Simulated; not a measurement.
# HfRu: response to a displaced atom

Aim: deform HfRu (atom 1 (Hf) moved by (0.000, 0.000, 0.200) Å) and compute stress, forces and field gradients with LAPW, PAW and all-electron datasets made for the crystal.

Computed with an electronic-structure code (DFT PBE, scalar-relativistic, unless a step's input says otherwise).

### 1 The system as given

It takes space group Pm-3m (No. 221, cubic). Conventional cell: a = 3.225 Å, b = 3.225 Å, c = 3.225 Å, α = 90.00°, β = 90.00°, γ = 90.00°. Hf (site symmetry m-3m) has 8 Ru at 2.79 Å in its first shell of neighbours. Ru (site symmetry m-3m) is surrounded by 8 Hf at 2.79 Å.

Structure file:

```xyz
2
Lattice="3.2250 0.0000 0.0000 0.0000 3.2250 0.0000 0.0000 0.0000 3.2250" Properties=species:S:1:pos:R:3 pbc="T T T"
Hf    0.0000    0.0000    0.0000
Ru    1.6125    1.6125    1.6125
```

Atoms are numbered in the order of the input: Hf1, Ru2.

### 2 The deformed structure

Space group Pm-3m before, P4mm after.

### 3 Full-potential LAPW

Contents of input.yaml:

```yaml
crystal:
  lattice:
    - [3.225, 0.0, 0.0]
    - [0.0, 3.225, 0.0]
    - [0.0, 0.0, 3.225]
  atoms:
    - { symbol: Hf, position: [0.0, 0.0, 0.0620155039] }
    - { symbol: Ru, position: [0.5, 0.5, 0.5] }
kpoints:
  mp_grid: { grid: [11, 11, 11] }
scf:
  occupations: { method: fermi_dirac, width: 0.08 }
hamiltonian:
  xc: pbe
  pseudopotentials: { kind: all_electron, lapw: { basis_error: 0.0005 } }
output:
  forces: true
  stress: true
  eigenvalues: true
```

The run is started by

```bash
dft run input.yaml --threads 1 --pin off --max-ram 2048MiB --backend cpu --events-out ev --progress --plain --runs-dir out
```

### 4 PAW on the default files

Changes to input.yaml since step 3:

```diff
@@ -14,3 +14,3 @@
   xc: pbe
-  pseudopotentials: { kind: all_electron, lapw: { basis_error: 0.0005 } }
+  pseudopotentials: { kind: paw }
 output:
@@ -19 +19,2 @@
   eigenvalues: true
+  efg: { contact_densities: true }
```

### 5 All-electron PAW on datasets made for the crystal

Changes to input.yaml since step 4:

```diff
@@ -14,3 +14,3 @@
   xc: pbe
-  pseudopotentials: { kind: paw }
+  pseudopotentials: { kind: all_electron, datasets: crystal }
 output:
```

(Steps that only read results are left out.)

What does the calculation give? Wanted: pressure; largest shear or deviatoric stress; force on Hf1 along the move.

As calculated:

| quantity | value |
| --- | --- |
| pressure | LAPW 6.99, PAW 7.00, crystal datasets 6.99 GPa |
| largest shear or deviatoric stress (LAPW) | 1.09 GPa |
| force on Hf1 along the move | -1.320 eV/Å |

**Reading.** Hf1 feels a force against its move, a stiffness of 6.60 eV/Å² with all periodic images moving together. No run of the undeformed cell stands beside it, so pressure and stress hold what the given cell had before the change, as far as its symmetry allows. PAW: stress within 0.02 GPa of LAPW, forces within 2 meV/Å. Crystal datasets: stress within 0.01 GPa of LAPW, forces within 1 meV/Å. Spin-orbit coupling is left out, though the cell holds Hf; in elements this heavy it can shift bands and gaps by tenths of an eV.

Time and hardware: 3 timed runs behind this (inputs of 2 atoms) needed 14 s to 2.7 min of wall time each, on one thread of Arm Neoverse V1. The hosts were shared, so the times are rough. The program was a development build.
